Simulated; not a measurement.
# Rh: pressure against volume

Aim: scale the cell of Rh up and down at fixed shape and fractional positions, and get the equilibrium volume and bulk modulus with LAPW, PAW and all-electron datasets made for the crystal.

Method: DFT LDA, scalar-relativistic.

1 further run of the same task is left out (set aside as unsound or not needed).

## (1) The system as given

Symmetry: Fm-3m, No. 225, cubic system. The conventional cell has a = 3.806 Å, b = 3.806 Å, c = 3.806 Å, α = 90.00°, β = 90.00°, γ = 90.00°. Around Rh (site symmetry m-3m) lie 12 Rh at 2.69 Å.

Structure file:

```cif
data_structure
_symmetry_space_group_name_H-M 'Fm-3m'
_symmetry_Int_Tables_number 225
_cell_length_a 3.8060
_cell_length_b 3.8060
_cell_length_c 3.8060
_cell_angle_alpha 90.000
_cell_angle_beta 90.000
_cell_angle_gamma 90.000
_cell_volume 55.13
loop_
_atom_site_label
_atom_site_type_symbol
_atom_site_symmetry_multiplicity
_atom_site_Wyckoff_symbol
_atom_site_fract_x
_atom_site_fract_y
_atom_site_fract_z
_atom_site_occupancy
Rh1 Rh 4 a 0.00000 0.00000 0.00000 1
```

The file gives the conventional cell by its symmetry; the runs use the cell typed in the input.

Structure from a Materials Project entry, not relaxed further.

## (2) Volume × 0.9405, LAPW

input.yaml

```yaml
crystal:
  lattice:
    - [0.0, 1.8644691979, 1.8644691979]
    - [1.8644691979, 0.0, 1.8644691979]
    - [1.8644691979, 1.8644691979, 0.0]
  atoms:
    - { symbol: Rh, position: [0.0, 0.0, 0.0] }
kpoints:
  mp_grid: { grid: [18, 18, 18] }
scf:
  occupations: { method: fermi_dirac, width: 0.05 }
hamiltonian:
  xc: lda
  pseudopotentials: { kind: all_electron, lapw: { basis_error: 0.0005 } }
output:
  forces: true
  stress: true
  eigenvalues: true
```

Run with:

```console
$ dft run input.yaml --threads 1 --pin off --max-ram 2048MiB --backend cpu --events-out ev --progress --plain --runs-dir out
```

## (3) Volume × 0.9405, PAW

input.yaml, as its differences from that of step 2:

```diff
@@ -13,3 +13,3 @@
   xc: lda
-  pseudopotentials: { kind: all_electron, lapw: { basis_error: 0.0005 } }
+  pseudopotentials: { kind: paw }
 output:
@@ -18 +18,6 @@
   eigenvalues: true
+  efg: { contact_densities: true }
+  write_density: true
+  write_potential: true
+  elf: true
+  volumetric_format: npy
```

## (4) Volume × 0.9405, crystal datasets

input.yaml, as its differences from that of step 3:

```diff
@@ -13,3 +13,3 @@
   xc: lda
-  pseudopotentials: { kind: paw }
+  pseudopotentials: { kind: all_electron, datasets: crystal }
 output:
@@ -19,5 +19 @@
   efg: { contact_densities: true }
-  write_density: true
-  write_potential: true
-  elf: true
-  volumetric_format: npy
```

## (5) Volume × 0.98, LAPW

input.yaml

```yaml
crystal:
  lattice:
    - [0.0, 1.890213983, 1.890213983]
    - [1.890213983, 0.0, 1.890213983]
    - [1.890213983, 1.890213983, 0.0]
  atoms:
    - { symbol: Rh, position: [0.0, 0.0, 0.0] }
kpoints:
  mp_grid: { grid: [18, 18, 18] }
scf:
  occupations: { method: fermi_dirac, width: 0.05 }
hamiltonian:
  xc: lda
  pseudopotentials: { kind: all_electron, lapw: { basis_error: 0.0005 } }
output:
  forces: true
  stress: true
  eigenvalues: true
```

## (6) Volume × 0.98, PAW

input.yaml, as its differences from that of step 5:

```diff
@@ -13,3 +13,3 @@
   xc: lda
-  pseudopotentials: { kind: all_electron, lapw: { basis_error: 0.0005 } }
+  pseudopotentials: { kind: paw }
 output:
@@ -18 +18,2 @@
   eigenvalues: true
+  efg: { contact_densities: true }
```

## (7) Volume × 1.02, LAPW

input.yaml

```yaml
crystal:
  lattice:
    - [0.0, 1.9155890106, 1.9155890106]
    - [1.9155890106, 0.0, 1.9155890106]
    - [1.9155890106, 1.9155890106, 0.0]
  atoms:
    - { symbol: Rh, position: [0.0, 0.0, 0.0] }
kpoints:
  mp_grid: { grid: [18, 18, 18] }
scf:
  occupations: { method: fermi_dirac, width: 0.05 }
hamiltonian:
  xc: lda
  pseudopotentials: { kind: all_electron, lapw: { basis_error: 0.0005 } }
output:
  forces: true
  stress: true
  eigenvalues: true
```

## (8) Volume × 1.02, PAW

input.yaml, as its differences from that of step 7:

```diff
@@ -13,3 +13,3 @@
   xc: lda
-  pseudopotentials: { kind: all_electron, lapw: { basis_error: 0.0005 } }
+  pseudopotentials: { kind: paw }
 output:
@@ -18 +18,6 @@
   eigenvalues: true
+  efg: { contact_densities: true }
+  write_density: true
+  write_potential: true
+  elf: true
+  volumetric_format: npy
```

## (9) Volume × 1.06, LAPW

input.yaml

```yaml
crystal:
  lattice:
    - [0.0, 1.9403090147, 1.9403090147]
    - [1.9403090147, 0.0, 1.9403090147]
    - [1.9403090147, 1.9403090147, 0.0]
  atoms:
    - { symbol: Rh, position: [0.0, 0.0, 0.0] }
kpoints:
  mp_grid: { grid: [18, 18, 18] }
scf:
  occupations: { method: fermi_dirac, width: 0.05 }
hamiltonian:
  xc: lda
  pseudopotentials: { kind: all_electron, lapw: { basis_error: 0.0005 } }
output:
  forces: true
  stress: true
  eigenvalues: true
```

## (10) Volume × 1.06, PAW

input.yaml, as its differences from that of step 9:

```diff
@@ -13,3 +13,3 @@
   xc: lda
-  pseudopotentials: { kind: all_electron, lapw: { basis_error: 0.0005 } }
+  pseudopotentials: { kind: paw }
 output:
@@ -18 +18,2 @@
   eigenvalues: true
+  efg: { contact_densities: true }
```

## (11) Volume × 1.06, crystal datasets

input.yaml, as its differences from that of step 10:

```diff
@@ -13,3 +13,3 @@
   xc: lda
-  pseudopotentials: { kind: paw }
+  pseudopotentials: { kind: all_electron, datasets: crystal }
 output:
```

(Steps that only read results are left out.)

Before running it: what results should come out? Wanted: equilibrium volume; bulk modulus (for each run or level that gives them).

**Answer**, as computed:

| quantity | value |
| --- | --- |
| equilibrium volume (LAPW) | 13.226 Å³/atom |
| bulk modulus (LAPW) | 318 GPa |
| its pressure derivative (LAPW) | 5.1 |
| equilibrium volume (PAW) | 13.224 Å³/atom |
| bulk modulus (PAW) | 318 GPa |
| its pressure derivative (PAW) | 5.1 |

By LAPW, the pressure vanishes at 13.23 Å³/atom (-4.0 % from the starting cell) and the bulk modulus there is 318 GPa (Birch-Murnaghan, third order). Measured bulk modulus of Rh: 264 GPa (quoted in “Thermal equation of state of rhodium characterized by XRD in a resistively heated diamond anvil cell”, 2024, pmc:11535440). This calculation gives 318 GPa (+20.5 %). The calculation is for a static lattice at 0 K; heat and zero-point motion mostly soften a crystal. PAW's volume lies -0.01 % and its modulus less than 0.1 % from LAPW's. No thermal or zero-point expansion is included.

**Sources of the measured values.**

From “Thermal equation of state of rhodium characterized by XRD in a resistively heated diamond anvil cell”, 2024, pmc:11535440, for a bulk crystal of Rh: bulk modulus 264 ± 1 GPa.

Timing: 13 timed runs behind this needed 2.3 to 20 s of wall time each (median 6.8 s), on one thread of Arm Neoverse V2. The hosts were shared with other jobs. The program was a development build.
